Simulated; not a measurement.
Fixed-spin-moment curve of CrF3

We look at CrF3: an experimental structure (space group R-3c), with 8 atoms per cell. Source: COD entry 2102653, which need not be the ambient phase.

```yaml
crystal:
  lattice:
    - [2.45530, 1.41757, 4.40953]
    - [-2.45530, 1.41757, 4.40953]
    - [0.00000, -2.83514, 4.40953]
  atoms:
    - { symbol: Cr, position: [0.50000, 0.50000, 0.50000] }
    - { symbol: Cr, position: [0.00000, 0.00000, 0.00000] }
    - { symbol: F, position: [0.37710, 0.12290, 0.75000] }
    - { symbol: F, position: [0.75000, 0.37710, 0.12290] }
    - { symbol: F, position: [0.12290, 0.75000, 0.37710] }
    - { symbol: F, position: [0.62290, 0.87710, 0.25000] }
    - { symbol: F, position: [0.25000, 0.62290, 0.87710] }
    - { symbol: F, position: [0.87710, 0.25000, 0.62290] }
```

Site labels below count the atoms in this order, from 1.

All numbers below come from an electronic-structure code, DFT, PBE+U, PAW, plane waves, scalar-relativistic.

```
Hubbard term (Dudarev form) : U − J = 3.7 eV on Cr d, on Löwdin-orthonormalised all-electron atomic orbitals
Plane-wave cutoff           : 420 eV
k-point mesh                : 5×5×5 (Γ-centred)
Occupations                 : Fermi–Dirac smearing, 0.03 eV
Valence electrons           : 70
```

The total moment includes the space between the atomic spheres.

A static U favours moments and orbital order; the result depends on U and need not be the measured state.

For a metal this mesh leaves errors of several meV/atom.

The total moment of the cell is held fixed (separate Fermi levels for the two spins), shared at the start among the Cr atoms with one sign; no search for lower states follows. Energies are free energies per cell above the lowest run, the runs with a free moment included. A row is the solution that its start led to, not a proven minimum at that M. The run at M = 0 starts without moments and gives the spin-unpolarised solution; a state with cancelling moments wasn't tried, and may lie lower. The program warns that the SCF threshold is loose for stress, so pressures can be off by 0.1 GPa or more.

The run at M = 4.00 μB took 6.9 s on 2 threads of Arm Neoverse V2, with other jobs on the host, peak memory 0.48 GiB.

| fixed M (μB/cell) | F − F(lowest) (meV/cell) | moments of Cr1 Cr2 (μB) | absolute moment (μB) | pressure (GPa) |
| --- | --- | --- | --- | --- |
| 0.00 | 6443 | 0.00 0.00 | 0.00 | 5.9 |
| 2.00 | 2077 | 0.81 0.81 | 3.67 | 8.1 |
| 4.00 | 2989 | 1.62 1.62 | 4.16 | 6.9 |
| 6.00 | 0 | 2.40 2.40 | 6.21 | 9.0 |
| 8.00 | 5536 | 2.75 2.75 | 8.07 | 24.2 |

The lowest fixed-moment run is the one at M = 6.00 μB (0 meV). With the constraint released: “parallel moments scaled by 0.1, free total moment [Cr1 0.30, Cr2 0.30 μB]” ends at 6.00 μB, 0 meV; “parallel moments, free total moment [Cr1 3.00, Cr2 3.00 μB]” ends at 6.00 μB, 0 meV. No free run was started from opposed moments. At M = 2.00 μB the absolute moment far exceeds M, as opposite spins partly cancel within or between atoms, so the M = 0 row needn't join the others. The rows don't fall on one smooth curve: runs end on different branches of solutions, so neighbouring rows can't be interpolated.
